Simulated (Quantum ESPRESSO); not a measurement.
A calculation with Quantum ESPRESSO 7.5 of Mo2N (ASE script, structure from a POSCAR):

File run.py:

```python
import numpy as np
from ase.calculators.espresso import Espresso, EspressoProfile
from ase.io import read

atoms = read('POSCAR')

input_data = {
    'control': {'calculation': 'scf', 'prefix': 'pwscf', 'outdir': './tmp', 'tprnfor': True, 'tstress': True, 'disk_io': 'nowf'},
    'system': {'ecutwfc': 45.0, 'ecutrho': 360.0, 'nbnd': 24, 'occupations': 'smearing', 'smearing': 'fd', 'degauss': 0.00367493},
    'electrons': {'conv_thr': 6e-10, 'electron_maxstep': 120, 'mixing_beta': 0.5},
}
pseudopotentials = {'Mo': 'mo_pbesol_v1.uspp.F.UPF', 'N': 'n_pbesol_v1.2.uspp.F.UPF'}
profile = EspressoProfile(command='mpirun -n 2 pw.x -nk 2', pseudo_dir='pseudo')
dft = Espresso(profile=profile, input_data=input_data, pseudopotentials=pseudopotentials, kpts=(11, 11, 11), koffset=(0, 0, 0))
atoms.calc = dft

print(f'energy {atoms.get_potential_energy():.8f} eV')
print('forces (eV/A)')
print(np.round(atoms.get_forces(), 6))
print('stress (eV/A^3, Voigt)')
print(np.round(atoms.get_stress(), 8))
print(f'Fermi level {dft.get_fermi_level():.4f} eV')
```

POSCAR

```
Mo2N
1.0
    1.4407811828      0.8318354037      5.0020960731
   -1.4407811828      0.8318354037      5.0020960731
    0.0000000000     -1.6636708075      5.0020960731
Mo N
2 1
Direct
    0.7571085200      0.7571085200      0.7571085200
    0.2428914800      0.2428914800      0.2428914800
    0.0000000000      0.0000000000      0.0000000000
```

Potentials or basis: GBRV 1.5 PBEsol.

Launch:

```console
$ OMP_NUM_THREADS=1 python run.py
```

The cell comes from a database or a generator and needn't be the stable form of this composition.

**Question.** Write the same calculation in another form: native input, structure typed inline.

**Answer.** As run:

Contents of pw.in:

```
&CONTROL
  calculation = 'scf'
  prefix = 'pwscf'
  outdir = './tmp'
  pseudo_dir = './pseudo'
  tprnfor = .true.
  tstress = .true.
  disk_io = 'low'
/
&SYSTEM
  ibrav = 0
  celldm(1) = 8
  nat = 3
  ntyp = 2
  ecutwfc = 45
  ecutrho = 360
  nbnd = 24
  occupations = 'smearing'
  smearing = 'fd'
  degauss = 0.00367493
/
&ELECTRONS
  conv_thr = 6d-10
  electron_maxstep = 120
  mixing_beta = 0.5
/
ATOMIC_SPECIES
Mo    95.9500 mo_pbesol_v1.uspp.F.UPF
N     14.0070 n_pbesol_v1.2.uspp.F.UPF
CELL_PARAMETERS alat
  0.3403352301258   0.1964926367201   1.1815739534031
 -0.3403352301258   0.1964926367201   1.1815739534031
  0.0000000000000  -0.3929852734638   1.1815739534031
ATOMIC_POSITIONS crystal
Mo     0.7571085200    0.7571085200    0.7571085200
Mo     0.2428914800    0.2428914800    0.2428914800
N      0.0000000000    0.0000000000    0.0000000000
K_POINTS automatic
11 11 11 0 0 0
```

The input pp_density.in:

```
&INPUTPP
  prefix = 'pwscf'
  outdir = './tmp'
  filplot = 'density.dat'
  plot_num = 0
/
&PLOT
  nfile = 1
  filepp(1) = 'density.dat'
  iflag = 3
  output_format = 6
  fileout = 'density.cube'
/
```

pp_potential.in

```
&INPUTPP
  prefix = 'pwscf'
  outdir = './tmp'
  filplot = 'potential.dat'
  plot_num = 11
/
&PLOT
  nfile = 1
  filepp(1) = 'potential.dat'
  iflag = 3
  output_format = 6
  fileout = 'potential.cube'
/
```

Potentials or basis: GBRV 1.5 PBEsol.

Run with:

```console
$ OMP_NUM_THREADS=1 mpirun -n 2 pw.x -nk 2 -in pw.in > pw.out
$ OMP_NUM_THREADS=1 mpirun -n 1 pp.x -in pp_density.in > pp_density.out
$ OMP_NUM_THREADS=1 mpirun -n 1 pp.x -in pp_potential.in > pp_potential.out
```

Both were run:

|  | ASE script, structure from a POSCAR | native input, structure typed inline |
| --- | --- | --- |
| Pressure | -7.8 GPa | -7.8 GPa |
| Largest force | 0.281 eV/Å | 0.281 eV/Å |
| Band gap on the k mesh | none (metal or under the smearing width) | none (metal or under the smearing width) |

Keys that steer only the numerical path or the files written may differ.

Timing: of two timed runs behind this (PBEsol single point; inputs of 3 atoms), the shorter needed 98 s of wall time and the longer 1.7 min, on 2 MPI ranks of Arm Neoverse V2. The hosts were shared with other jobs, which can slow a run.
